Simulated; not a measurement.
## How much do the gradients of Li₂MgH₄ depend on the method?

Cell: a computed structure from the Materials Project (it need not be an observed phase).

```cif
data_Li2MgH4
_symmetry_space_group_name_H-M 'Pbam'
_symmetry_Int_Tables_number 55
_cell_length_a 4.9236
_cell_length_b 9.3005
_cell_length_c 2.9249
_cell_angle_alpha 90.000
_cell_angle_beta 90.000
_cell_angle_gamma 90.000
loop_
_atom_site_label
_atom_site_type_symbol
_atom_site_symmetry_multiplicity
_atom_site_Wyckoff_symbol
_atom_site_fract_x
_atom_site_fract_y
_atom_site_fract_z
Li Li 4 h 0.9824 0.2895 0.5000
Mg Mg 2 a 0.5000 0.5000 0.0000
H7 H 4 h 0.7060 0.5871 0.5000
H11 H 4 g 0.7179 0.3230 0.0000
```

One atom of each set is listed.

First run. Computed with an electronic-structure code: DFT, PBE, plane waves and PAW, scalar-relativistic, 420 eV cutoff, Γ-centred 6×3×9 k-points, Fermi–Dirac smearing 0.02 eV.

```tsv
site	V_zz (10²¹ V/m²)	η
Li	0.055	0.31
Mg	0.75	0.30
H7	-0.34	0.34
H11	0.22	0.65
```

Second run. The same atoms and settings, except that the gradients are read without the response of the frozen cores to their surroundings (frozen_core: stored), which the first run includes.

Task: Given the first result, estimate the second.

Result: 

| site | V_zz | η | change of V_zz |
| --- | --- | --- | --- |
| Li | 0.055 | 0.31 | 0.00 |
| Mg | 0.77 | 0.33 | +0.02 |
| H7 | -0.34 | 0.34 | 0.00 |
| H11 | 0.22 | 0.65 | 0.00 |

No V_zz moves by more than 0.03. In per cent, |V_zz| changes by +3 on Mg (all sites that start above 0.5).

For the first run: With these PAW files V_zz is typically within 2 to 3 % of all-electron values, but misses above 10 % occur on Li.

Of two timed runs behind this (inputs of 14 atoms), the shorter took 14 s of wall time and the longer 16 s, on one thread of Intel Xeon Platinum 8259CL (Skylake/Cascade Lake). Launch command: `dft run input.yaml --threads 1 --pin off --max-ram 2560MiB --backend cpu --events-out ev --progress --plain --runs-dir out`. The hosts were shared with other jobs. The program was a development build.
